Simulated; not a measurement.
A plane-wave DFT run (scalar-relativistic PAW potentials unless the input names others): input and command.

```yaml
crystal:
  lattice:
    - [0.0, 2.5758064871, 2.5758064871]
    - [2.5758064871, 0.0, 2.5758064871]
    - [2.5758064871, 2.5758064871, 0.0]
  atoms:
    - { symbol: Li, position: [0.0, 0.0, 0.0] }
    - { symbol: Cl, position: [0.5, 0.5, 0.5] }
basis:
  ecutwfc: 420
kpoints:
  mp_grid: { grid: [8, 8, 8] }
hamiltonian:
  xc: pbe
  hubbard: { sites: [{ species: Cl, l: p, u_eff: -5.0 }] }
scf:
  occupations: { method: gaussian, width: 0.02 }
  max_iter: 100
output:
  forces: true
  eigenvalues: true
  stress: true
```

```bash
dft run input.yaml --threads 1 --pin off --max-ram 2560MiB --backend cpu --events-out ev --progress --plain --runs-dir out
```

Abridged log:
```
Li: projections on atomic orbitals take those of the free atom 1s2 2s1, of charge +0.00 (hamiltonian.pseudopotentials.projection_atoms); the dataset's partial waves leave at most 8.9e-11 of an orbital's norm unspanned inside its sphere
Cl: projections on atomic orbitals take those of the free atom [Ne] 3s2 3p5, of charge +0.00 (hamiltonian.pseudopotentials.projection_atoms); the dataset's partial waves leave at most 2.1e-7 of an orbital's norm unspanned inside its sphere
Pseudopotentials: kind: paw
Pseudopotential: Li, paw, valence charge 3, recommended cutoff 420 eV (normal)
Pseudopotential: Cl, paw, valence charge 7, recommended cutoff 420 eV (normal)
Functional definition: PBE
Crystal: 2 atoms, lattice volume = 34.180 Å³
Basis set: ecut = 420 eV, 645 PW (Γ), exchange–correlation on 50×50×50 points (8 copies of the dense FFT grid, shifted against one another)
Bands: 9, of which v1, the nominal top of the filled ones, is band 5 counted from 1 (4 counted from 0)
Symmetry: 48 space group operations
Space group: Fm-3m (ITA 225), of the structure as read, at distance tolerance 3.2e-5 Å
k-points: 29 of 512
Initial density: superposition of atomic densities (chi_scale 0.1, normalization cell, long waves kept (reshape's long-wave potential 0.00 eV rms))
Initial wavefunctions: pseudopotential atomic-orbital guess
Functional: x = pbe(κ = 0.804, μ = 0.21951497), c = pbe(β = 0.06672455)
SCF iter   1: F=—  HF=-1288.812807 eV  |F-HF|=—  |Δ(HF+E_count)|=         —  Δρ=3.10e-2  dr2=3.01e-1  ethr=2.93e-3  ⟨swp⟩=1.0  Hψ=2255  notcnv=0
SCF iter   2: F=—  HF=-1288.583061 eV  |F-HF|=—  |Δ(HF+E_count)|=   2.30e-1  Δρ=1.26e-2  dr2=3.96e-2  ethr=2.93e-3  ⟨swp⟩=2.8  Hψ=462  notcnv=0
SCF iter   3: F=—  HF=-1288.529410 eV  |F-HF|=—  |Δ(HF+E_count)|=   5.37e-2  Δρ=4.70e-3  dr2=8.92e-3  ethr=3.96e-4  ⟨swp⟩=2.7  Hψ=502  notcnv=0
SCF iter   4: F=—  HF=-1288.524775 eV  |F-HF|=—  |Δ(HF+E_count)|=   4.64e-3  Δρ=2.40e-4  dr2=1.19e-5  ethr=8.92e-5  ⟨swp⟩=2.1  Hψ=456  notcnv=0
SCF iter   5: F=—  HF=-1288.524792 eV  |F-HF|=—  |Δ(HF+E_count)|=   1.66e-5  Δρ=4.01e-5  dr2=7.51e-7  ethr=1.19e-7  ⟨swp⟩=2.1  Hψ=377  notcnv=0
SCF iter   6: F=-1288.524792 eV  HF=-1288.524792 eV  |F-HF|=4.56e-9  |Δ(HF+E_count)|=   3.39e-7  Δρ=5.73e-6  dr2=7.17e-9  ethr=1.00e-9  ⟨swp⟩=5.1  Hψ=1269  notcnv=0
SCF 1 converged in 6 iterations: F = -1288.524792 eV  dr2 = 7.17e-9
SCF converged after 6 iterations
Free energy (F): -1288.524792 eV
Harris-Foulkes:  -1288.524792 eV  (|F-HF|=4.56e-9)
Internal energy: -1288.524792 eV  (E = F + TS)
E sigma→0 (E₀):  -1288.524792 eV
Fermi energy:    5.586296 eV
--- Forces (eV/Å), atoms counted from 1 ---
  atom   1  Li     0.00000000     0.00000000     0.00000000
  atom   2  Cl     0.00000000     0.00000000     0.00000000
--- Stress (GPa, compression-positive) ---
        0.833643       0.000000       0.000000
        0.000000       0.833643       0.000000
        0.000000       0.000000       0.833643
  P = ⅓ Tr σ = 0.8336 GPa (8.336 kbar)
Occupation matrices written to <dir>
```

Question: Find the fault.

Answer: The fault is an enormous or negative U (hamiltonian.hubbard: not typed → {"sites": [{"species": "Cl", "l": "p", "u_eff": -5.0}]}, the first being the value of the sound run). Setting it back cures it. The run converged all the same, with an energy at zero smearing 345 meV/atom below the reference's (the Hamiltonian itself differs), pressure 0.83 GPa, largest force 0.000 eV/Å, gap on the mesh 4.21 eV, so convergence alone doesn't show that an input is right. A reference run on usual settings, whose relaxation ended at this geometry, converged, and the end of its own relaxation has pressure -0.02 GPa, largest force 0.000 eV/Å, gap on the mesh 6.26 eV.

It took 1 s on 1 thread of Arm Neoverse V2 (shared host), peak memory 0.24 GiB.